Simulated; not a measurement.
SnSe2:

```xyz
3
Lattice="3.8110 0.0000 0.0000 -1.9055 3.3004 0.0000 0.0000 0.0000 6.1360" Properties=species:S:1:pos:R:3 pbc="T T T"
Sn    0.0000    0.0000    0.0000
Se    1.9055    1.1001    4.6081
Se    0.0000    2.2003    1.5279
```

| Item | Value |
| --- | --- |
| Program | unnamed code |
| Task | relaxation of cell and atoms |
| Functional | r2SCAN |
| Potentials or basis | all-electron LAPW, scalar-relativistic |
| Basis error allowed | 0.002 eV/atom |
| k mesh | 8 × 8 × 5 |
| Occupations | fermi-dirac, width 0.05 eV |
| Spin | no spin polarisation |

At the start: volume 25.73 Å³/atom.

Task: Where does the relaxation end?

Result: Over 7 steps the energy falls by 17.4 meV/atom and the volume is 27.80 Å³/atom (+8.1 %); space group P-3m1 (No. 164, to 0.05 Å).

Step by step:
```
step  energy change (eV)  largest force (eV/Å)  volume (Å³)
   1              0.0000                0.5166        77.18
   2             -0.0436                0.0069        80.20
   3             -0.0496                0.0151        81.95
   4             -0.0516                0.0145        82.58
   5             -0.0520                0.0059        83.27
   6             -0.0520                0.0004        83.41
   7             -0.0521                0.0004        83.41
```

Final structure:
```yaml
crystal:
  lattice:
    - [3.84107, 0.00000, 0.00000]
    - [-1.92053, 3.32646, 0.00000]
    - [0.00000, 0.00000, 6.52815]
  atoms:
    - { symbol: Sn, position: [0.00000, 0.00000, 0.00000] }
    - { symbol: Se, position: [0.66667, 0.33333, 0.75897] }
    - { symbol: Se, position: [0.33333, 0.66667, 0.24103] }
```

The r2SCAN cell relaxation behind this (3 atoms in its input) took 87 s on 2 threads of Arm Neoverse V1, with a peak memory of 0.52 GiB. Command: `dft run input.yaml --threads 2 --pin off --max-ram 6144MiB --backend cpu --events-out ev --progress --plain --runs-dir out`. The host was shared, and the program was a development build.
